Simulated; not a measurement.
## GaN (P6_3mc), work and stress of cleavage

Method: DFT PBE, scalar-relativistic, plane waves, PAW. The runs took a 420 eV cutoff, a Γ-centred 10×10×3 mesh and Gaussian smearing (0.05 eV). No spin polarisation. Energies are free energies at this smearing, counted from the undisturbed cell; pressure is positive in compression.

Zero of the scan (relaxed at this level):

```yaml
crystal:
  lattice:
    - [-3.21843, 0.00000, 0.00000]
    - [-1.60921, -2.78724, 0.00000]
    - [0.00000, 0.00000, 10.48606]
  atoms:
    - { symbol: Ga, position: [0.33333, 0.33333, 0.15582] }
    - { symbol: Ga, position: [0.33333, 0.33333, 0.65582] }
    - { symbol: Ga, position: [0.66667, 0.66667, 0.90582] }
    - { symbol: Ga, position: [0.66667, 0.66667, 0.40582] }
    - { symbol: N, position: [0.33333, 0.33333, 0.84418] }
    - { symbol: N, position: [0.33333, 0.33333, 0.34418] }
    - { symbol: N, position: [0.66667, 0.66667, 0.09418] }
    - { symbol: N, position: [0.66667, 0.66667, 0.59418] }
```

The cut lies on the cell's a–b face, a (0 0 1) plane (indices in the standard cell, whose axes needn't be the Cartesian ones shown) of area 8.97 Å², between layers 1.98 Å apart. Vector c is lengthened by d along the normal with the atoms' Cartesian places fixed: one unrelaxed cut a cell. The traction is positive where the two halves pull on each other.

```
d (Å) energy (J/m²) traction (GPa)
-0.30           1.65          -140.6
-0.15           0.32           -47.6
 0.00           0.00             0.0
 0.25           0.48            31.6
 0.50           1.38            38.2
 0.75           2.32            35.8
 1.00           3.15            31.1
 1.50           4.40            19.5
 2.00           5.13            10.7
 3.00           5.73             2.6
 4.50           5.90             0.5
 6.00           5.95             0.2
```

Question: What are the work of separation and the cleavage stress, and do they fit the universal binding curve?

Answer: The energy levels off near W ≈ 5.95 J/m² (the traction is down to 0.2 GPa), the energy of the two unrelaxed faces, 2.97 J/m² each on average. The largest sampled traction is 38.2 GPa at d = 0.50 Å, and a parabola through it and its two neighbours peaks at σ_max ≈ 38.5 GPa, d ≈ 0.56 Å. The curve E = W[1 − (1 + d/ℓ)exp(−d/ℓ)] peaks in traction at d = ℓ with σ_max = W/(eℓ); with 1 J/m² per Å = 10 GPa this W and σ_max give ℓ = 0.57 Å. A parabola through that curve at the same three d peaks at 0.59 Å, against 0.56 Å here, a fair fit. The cut parts unlike faces (Ga and N); in an ionic crystal that makes them polar, and the energy then depends on the thickness of the slab. The opened faces are metallic here, and spin polarisation, left out, could lower W. Real crystals break at far lower stress, because cracks concentrate it, and on the plane of lowest W, which needn't be this one.

The cut is rigid; relaxing the faces lowers these energies and usually the stresses.

The gap closes along the scan, which can put kinks into the curve.

Cost: 12 runs of about 3.9 core-minutes in all, on Arm Neoverse V1 (shared hosts).